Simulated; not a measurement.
**Field gradients at the nuclei in RbBePO4**

The cell is a Materials Project structure (computed, not necessarily an observed phase), taken as it stands.

```cif
data_RbBePO4
_symmetry_space_group_name_H-M 'Pna2_1'
_symmetry_Int_Tables_number 33
_cell_length_a 8.6500
_cell_length_b 8.7391
_cell_length_c 5.0625
_cell_angle_alpha 90.000
_cell_angle_beta 90.000
_cell_angle_gamma 90.000
loop_
_atom_site_label
_atom_site_type_symbol
_atom_site_symmetry_multiplicity
_atom_site_Wyckoff_symbol
_atom_site_fract_x
_atom_site_fract_y
_atom_site_fract_z
Rb Rb 4 a 0.9995 0.2921 0.5052
Be Be 4 a 0.3223 0.4071 0.0008
P P 4 a 0.1863 0.0803 0.9998
O13 O 4 a 0.2609 0.4588 0.2939
O17 O 4 a 0.0101 0.0977 0.9961
O21 O 4 a 0.2429 0.0283 0.2769
O25 O 4 a 0.2391 0.7353 0.4287
```

One atom of each set is listed.

Level of theory: DFT, PBE, plane waves and PAW, scalar-relativistic, 420 eV cutoff, Γ-centred 3×3×5 k-points, Fermi–Dirac smearing 0.02 eV.

V_zz is the principal component of the electric field gradient with the largest magnitude, η = (V_xx − V_yy)/V_zz and C_Q = eQV_zz/h.

Rb-85: I = 5/2, Q = 276.0 mb; ⁹Be: I = 3/2, Q = 52.88 mb; O-17: I = 5/2, Q = -25.58 mb. Nuclear quadrupole moments: year-2017 set (Pyykkö).

```tsv
site	atoms	first shell	V_xx, V_yy, V_zz (10²¹ V/m²)	η	C_Q (MHz)
Rb	4	15 O at 2.89–3.86 Å; also 6 Be at 3.42–3.92 Å, 6 P at 3.51–3.89 Å, 1 O at 4.41 Å	-0.54, -2.67, 3.21	0.67	21.4
Be	4	4 O at 1.63–1.65 Å	-0.019, -0.084, 0.10	0.63	0.131
P	4	4 O at 1.53–1.56 Å	-0.15, -0.32, 0.47	0.37	–
O13	4	1 P at 1.56 Å, 1 Be at 1.64 Å, angle 134°; also 2 Rb at 2.89–3.20 Å	-4.16, -5.59, 9.74	0.15	-6.03
O17	4	1 P at 1.53 Å, 1 Be at 1.63 Å, angle 173°; also 2 Rb at 3.01–3.09 Å	-5.10, -5.34, 10.44	0.02	-6.46
O21	4	1 P at 1.55 Å, 1 Be at 1.65 Å, angle 134°; also 3 Rb at 2.95–3.33 Å	-4.05, -5.63, 9.67	0.16	-5.98
O25	4	1 P at 1.54 Å, 1 Be at 1.63 Å, angle 153°; also 2 Rb at 2.99–3.16 Å	-4.62, -5.66, 10.29	0.10	-6.36
```

At O17 V_zz points along the line of its two bonds (within 3°). At O25 V_zz runs parallel to the line that joins its two neighbours (within 9°).

P has no stable isotope with a ground-state quadrupole moment in the table, so no C_Q is given.

Without spin–orbit coupling (the program notes it for Rb) the gradients can shift by some per cent, and by up to a factor of two, as the program warns.

Run time: a run of the calculation behind this (28 atoms in its input) needed 56 s of wall time on one thread of Intel Xeon Platinum 8375C (Ice Lake), with a peak memory of 0.83 GiB. The command was `dft run input.yaml --threads 1 --pin off --max-ram 2560MiB --backend cpu --events-out ev --progress --plain --runs-dir out`. The host was shared, and the program was a development build.
